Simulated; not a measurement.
# A series in volume scale on Si

Results calculated with an electronic-structure code, not measured. Free energy against uniform scaling of the volume at fixed shape and fractions; periodic cell, basis, potentials, k mesh and filling as listed.

The cell before it is scaled or strained (space group P6_3/mmc, No. 194):
```
CELL_PARAMETERS angstrom
3.83130 0.00000 0.00000
-1.91570 3.31800 0.00000
0.00000 0.00000 6.33260
ATOMIC_POSITIONS crystal
Si 0.33333 0.66667 0.06301
Si 0.66667 0.33333 0.56301
Si 0.33333 0.66667 0.43699
Si 0.66667 0.33333 0.93699
```

Settings of every row: functional PBE; dispersion none; potentials PAW; wave cutoff 500 eV; density cutoff 2000 eV; k mesh 7x7x4; k shift 0x0x0; occupations fermi dirac; smearing width 0.1 eV; spin none.

Limits: coarse k mesh, up to 40 meV an atom off; the cell comes from a prototype or a list of computed structures and needn't be the stable phase.

```csv
row,volume scale,V (Å³/atom),pressure (GPa),energy above lowest point (meV/atom)
1,0.92,18.515,10.84,59.2
2,0.9467,19.053,7.27,29.1
3,0.9733,19.588,?,?
4,1,20.125,1.44,0.8
5,1.0267,20.663,-0.92,0
6,1.0533,21.198,-2.98,6.6
7,1.08,21.735,-4.76,19.6
```

Question: what pressure and energy above lowest point should row 3 give?

Worked fit of pressure. Take u = (V_r/V)^(2/3) − 1 with V_r = 20.394 Å³ an atom, which is twice the finite (Eulerian) strain; such expansions in the strain, on which the Birch-Murnaghan equation of state is built, carry the rest volume and the bulk modulus. The shown rows have u = 0.06656, 0.04639, 0.00889, -0.0087, -0.02545, -0.04157. Least squares give pressure = 0.217 + 135 × u + 369.1 × u² GPa; a straight line predicts inner rows, each left out in turn, worse (root mean square 0.42 against 0.0096 GPa). The rows lie off it by 0.00, 0.00, -0.01, 0.01, 0.00, 0.00. The pressure vanishes at u = -0.0016, or V = 20.44 Å³ an atom, and there the bulk modulus at fixed shape and fractions is B = −V dP/dV = (2/3)(1 + u) dP/du = 89.1 GPa. Letting shape and atoms relax would as a rule lower it, by much in layered, chain or molecular crystals. The withheld row has u = 0.02725, so the fit gives 0.217 + 135 × (0.02725) + 369.1 × (0.02725)² = 4.17 GPa.

The calculation gave 4.15 GPa. The fit lies 0.02 GPa (0.13 % of the column's range) above it; its largest miss of a shown row is 0.01 GPa.

Worked fit of energy above lowest point. Take u = (V_r/V)^(2/3) − 1 with V_r = 20.394 Å³ an atom, which is twice the finite (Eulerian) strain; such expansions in the strain, on which the Birch-Murnaghan equation of state is built, carry the rest volume and the bulk modulus. The shown rows have u = 0.06656, 0.04639, 0.00889, -0.0087, -0.02545, -0.04157. Least squares give energy above lowest point = −0.58 + 45.9 × u + 12803 × u² meV/atom; a straight line predicts inner rows, each left out in turn, worse (root mean square 14 against 0.054 meV/atom). The rows lie off it by 0.0, 0.0, 0.0, 0.0, 0.1, 0.0. Its lowest point lies at u = -0.0018, or V = 20.45 Å³ an atom, and the curvature there gives the bulk modulus at fixed shape and fractions, B = (4/9)(1 + u)² E″(u)/V = 88.8 GPa. Letting shape and atoms relax would as a rule lower it, by much in layered, chain or molecular crystals. The withheld row has u = 0.02725, so the fit gives −0.58 + 45.9 × (0.02725) + 12803 × (0.02725)² = 10.2 meV/atom.

The calculation gave 10 meV/atom. The fit lies 0.2 meV/atom (2 % of the value, 0.34 % of the column's range) above it; its largest miss of a shown row is 0.1 meV/atom.

Time and hardware: 7 timed runs behind this (inputs of 4 atoms) took 0.78 to 1 s of wall time each (median 0.87 s), on one thread of AMD EPYC 9B14 (Zen 4). The hosts were shared, so the times are rough. The program was a development build.
